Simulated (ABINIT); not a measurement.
Here is an ABINIT 10.8.3 (patched build) calculation.

File run.abi:

```
# Datasets: ground state, then fixed potential
ndtset 2

# Pseudopotentials
pp_dirpath "./"
pseudos "As.GGA_PBE-JTH.xml, Al.GGA_PBE-JTH.xml"

# Structure
acell 3*1.0 Angstrom
rprim
     0.0000000000     2.8304000000     2.8304000000
     2.8304000000     0.0000000000     2.8304000000
     2.8304000000     2.8304000000     0.0000000000
ntypat 2
znucl 33 13
natom 2
typat 1 2
xred
     0.7500000000     0.7500000000     0.7500000000
     0.0000000000     0.0000000000     0.0000000000

# Plane-wave basis
ecut 18.0
pawecutdg 36.0
pawxcdev 0

# Exchange and correlation
ixc 11

# Bands and occupations
occopt 3
tsmear 0.00183747

# SCF cycle
nstep 100

# Output
iomode 3
prtwf 0
prteig 0
prtebands 0
enunit 1
prtden1 1

# Dataset 1
kptopt1 1
ngkpt1 8 8 8
nshiftk1 1
shiftk1 0.0 0.0 0.0
nband1 13
tolvrs1 1.0e-9

# Dataset 2: bands along G-X-W-K-G-L-U-W-L-K
iscf2 -2
getden2 1
nband2 19
nbdbuf2 4
tolwfr2 1.0e-11
kptopt2 -9
ndivsm2 6
prteig2 1
prtvol2 -3
kptbounds2
     0.0000000000     0.0000000000     0.0000000000
     0.5000000000     0.0000000000     0.5000000000
     0.5000000000     0.2500000000     0.7500000000
     0.3750000000     0.3750000000     0.7500000000
     0.0000000000     0.0000000000     0.0000000000
     0.5000000000     0.5000000000     0.5000000000
     0.6250000000     0.2500000000     0.6250000000
     0.5000000000     0.2500000000     0.7500000000
     0.5000000000     0.5000000000     0.5000000000
     0.3750000000     0.3750000000     0.7500000000
```

Potentials or basis: JTH PAW PBE v2.0.

Run with:

```bash
$ abinit run.abi > log 2>&1
```

Predict the band gap on the k mesh.

1.44 eV, indirect (least direct gap 2.04 eV).

Estimate the pressure.

2.6 GPa.

Predict the band gap along the path.

1.44 eV, indirect (least direct gap 2.04 eV).

Levels at the corners of the path, in eV from the valence-band top:
```
point  band 7  band 8  band 9  band 10  band 11  band 12
    Γ    0.00    0.00    0.00     2.04     4.29     4.29
    X   -5.42   -2.17   -2.17     1.44     2.30    10.33
    W   -5.08   -3.17   -2.82     4.33     5.64     5.71
    K   -5.17   -3.41   -1.80     2.24     4.98     8.18
    Γ    0.00    0.00    0.00     2.04     4.29     4.29
    L   -5.57   -0.82   -0.82     2.14     4.69     4.69
    U   -5.17   -3.41   -1.80     2.24     4.98     8.18
    W   -5.08   -3.17   -2.82     4.33     5.64     5.71
    L   -5.57   -0.82   -0.82     2.14     4.69     4.69
    K   -5.17   -3.41   -1.80     2.24     4.98     8.18
```

PBE gaps usually lie below the measured ones, often by a third to a half.

Time and hardware: the PBE band structure behind this (2 atoms in its input) took 47 s on one thread of Arm Neoverse V1. The host was shared with other jobs.
